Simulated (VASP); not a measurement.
**GaAs: relaxation of cell and atoms with revPBE**

Crystal: GaAs.

```
As Ga
1.0
     3.99359    0.00000    0.00000
    -1.99680    3.45855    0.00000
     0.00000    0.00000    6.58611
As Ga
2 2
Direct
  0.66667 0.33333 0.87402
  0.33333 0.66667 0.37402
  0.66667 0.33333 0.49998
  0.33333 0.66667 0.99998
```

Measurements of this composition are mostly on another form, of space group No. 216.

```yaml
Program: VASP 6.6.1
Task: relaxation of cell and atoms
Functional: revPBE
Potentials_or_basis: VASP PAW PBE potentials, release 64 (As, Ga_d)
Cutoff: 600 eV
k_mesh: 8 × 8 × 4
Occupations: fermi-dirac, width 0.05 eV
Spin: no spin polarisation
Further_INCAR_settings: ALGO = Fast; EDIFF = 1e-06; IBRION = 2; EDIFFG = -0.005; NSW = 40; ISIF = 3
```

* Relaxed volume: 24.28 Å³/atom
* Relaxed cell: a = 4.083 Å, b = 4.083 Å, c = 6.728 Å, α = 90.00°, β = 90.00°, γ = 120.00°
* Space group after relaxing (to 0.05 Å): P6_3mc (No. 186)
* Energy gained by relaxing: 19.4 meV/atom
* Ionic steps: 10
* Pressure after relaxing: 0.0 GPa
* Largest force after relaxing: 0.004 eV/Å
* Band gap on the k mesh: 0.09 eV, direct

Forces in eV/Å, atoms in the order of the input:
```
As   0.000  0.000  0.004
As   0.000  0.000  0.004
Ga   0.000  0.000 -0.004
Ga   0.000  0.000 -0.004
```

The path:
| step | energy change (eV) | largest force (eV/Å) | pressure (GPa) | volume (Å³) |
| --- | --- | --- | --- | --- |
| 1 | 0.0000 | 0.0166 | 4.26 | 90.97 |
| 2 | -0.0707 | 0.0238 | -1.06 | 99.17 |
| 3 | -0.0775 | 0.0156 | -0.02 | 97.15 |
| 4 | -0.0775 | 0.0154 | 0.16 | 97.03 |
| 5 | -0.0775 | 0.0002 | 0.09 | 97.05 |
| 6 | -0.0775 | 0.0004 | 0.07 | 97.05 |
| 7 | -0.0776 | 0.0072 | -0.09 | 97.16 |
| 8 | -0.0776 | 0.0034 | 0.04 | 97.13 |
| 9 | -0.0776 | 0.0048 | -0.02 | 97.14 |
| 10 | -0.0776 | 0.0041 | 0.01 | 97.13 |

Final structure:
```
As Ga
1.0
     4.08292    0.00000    0.00000
    -2.04146    3.53591    0.00000
     0.00000    0.00000    6.72819
As Ga
2 2
Direct
  0.66667 0.33333 0.87404
  0.33333 0.66667 0.37404
  0.66667 0.33333 0.49996
  0.33333 0.66667 0.99996
```

Levels at points of the mesh, in eV from the valence-band top:
```tsv
k point	band 14	band 15	band 16	band 17	band 18	band 19	band 20	band 21	band 22
(0.00, 0.00, 0.00)	-1.14	-1.14	-0.17	0.00	0.00	0.09	0.63	3.51	3.51
(0.50, 0.00, 0.00)	-5.59	-3.76	-2.48	-2.17	-1.11	1.45	2.16	3.85	4.56
(0.00, 0.00, 0.50)	-4.10	-0.65	-0.65	-0.65	-0.65	1.29	1.29	4.28	4.28
(0.50, 0.00, 0.50)	-6.38	-2.03	-2.03	-1.91	-1.91	1.31	1.31	3.02	3.02
```

Run time: 4.5 min on 1 thread of Intel(R) Xeon(R) Platinum 8559C (Emerald Rapids), on a shared host, peak memory 0.27 GiB.

Caveat: the PAW data sets were made with another functional, which shifts forces and pressure a little. As with any semilocal functional, this revPBE gap is likely too small.
